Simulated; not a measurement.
Crystal: BeSe.

```
Se Be
1.0
     0.00000    2.53500    2.53500
     2.53500    0.00000    2.53500
     2.53500    2.53500    0.00000
Se Be
1 1
Direct
  0.75000 0.75000 0.75000
  0.00000 0.00000 0.00000
```

Program: an electronic-structure code. Alike in all runs: task band structure; potentials or basis built-in PAW; cell as given; smearing fermi-dirac 0.05 eV.

**Question.** Order these runs on this cell by their pressure, lowest first.
A. level PBEsol; spin SOC, no magnetisation; k mesh 7 × 7 × 7; cutoff (eV) 420
B. level r2SCAN; spin off; k mesh 9 × 9 × 9; cutoff (eV) 500
C. level BLYP; spin off; k mesh 9 × 9 × 9; cutoff (eV) 420

**Answer.** A (3.0 GPa), B (4.8 GPa), C (8.4 GPa).

Caveats: the PAW data sets come from PBE, with cores solved anew for the run's functional, which leaves a small shift of forces and pressure.

Runs at the PBE level aren't shown here.

Cost: 3 timed runs behind this (inputs of 2 atoms) took 4.6 to 15 s of wall time each, on 2 threads of Intel Xeon at 2.5 GHz (Skylake/Cascade Lake). The hosts were shared, so the times are rough. The program was a development build.
